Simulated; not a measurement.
# What a change of settings does to a run on RbO

The cell is COD entry 9008990, as deposited and not checked against the literature; nothing was relaxed. Its inner coordinates are ideal values, not refined ones.

First run: DFT, PBE, PAW with the program's default frozen-core files, scalar-relativistic.

Command: `dft run input.yaml --threads 1 --pin off --max-ram 4096MiB --backend cpu --events-out ev --progress --plain --runs-dir out` The run took 30 s on 1 thread of Arm Neoverse V2, with other jobs on the host, peak memory 0.44 GiB.

```yaml
crystal:
  lattice:
    - [-2.1005, 2.9915, 3.5375]
    - [2.1005, -2.9915, 3.5375]
    - [2.1005, 2.9915, -3.5375]
  atoms:
    - { symbol: Rb, position: [0.25, 0.25, 0.0] }
    - { symbol: Rb, position: [0.75, 0.75, 0.0] }
    - { symbol: O, position: [0.625, 0.0, 0.625] }
    - { symbol: O, position: [0.375, 0.0, 0.375] }
kpoints:
  mp_grid: { grid: [8, 8, 8] }
  band_path:
    path:
      - [0.0, 0.0, 0.0]
      - [0.5, 0.5, -0.5]
      - [0.3381439449, 0.6618560551, -0.3381439449]
      - [-0.3381439449, 0.3381439449, 0.3381439449]
      - [0.0, 0.0, 0.0]
      - [0.4287825494, -0.4287825494, 0.4287825494]
      - [0.5712174506, 0.4287825494, -0.4287825494]
      - [0.5, 0.5, -0.5]
      - [0.0, 0.0, 0.0]
    npoints: 14
scf:
  occupations: { method: fermi_dirac, width: 0.01 }
hamiltonian:
  xc: pbe
  pseudopotentials: { kind: paw }
output:
  forces: true
  stress: true
  eigenvalues: true
  efg: { contact_densities: true }
  populations: true
  bader: true
  dos: { projected: true, de: 0.2, e_range: [-14, 8] }
  write_density: true
  write_potential: true
  elf: true
  volumetric_format: npy
```

Result: converged; pressure 1.24 GPa; largest force 0.349 eV/Å; gap on the k mesh 1.78 eV; 6 SCF iterations.

A second input differs as follows:

```diff
@@ -23,6 +23,8 @@
       - [0.0, 0.0, 0.0]
     npoints: 14
+  KSPACING: 400
 scf:
   occupations: { method: fermi_dirac, width: 0.01 }
+  max_iter: 80
 hamiltonian:
   xc: pbe
@@ -34,9 +36,3 @@
   efg: { contact_densities: true }
   populations: true
-  bader: true
-  dos: { projected: true, de: 0.2, e_range: [-14, 8] }
-  write_density: true
-  write_potential: true
-  elf: true
-  volumetric_format: npy
```

Q: What is wrong with it, and what does the program do?

A: The fault is a keyword of another program. The run refused before any iteration. The log ends:
```
24 |     npoints: 14
25 |   KSPACING: 400
   |   ^ unknown field `KSPACING`, expected one of mp_grid, list, band_path, initial_grid, further_shifts
26 | scf:
27 |   occupations: { method: fermi_dirac, width: 0.01 }
   |
```
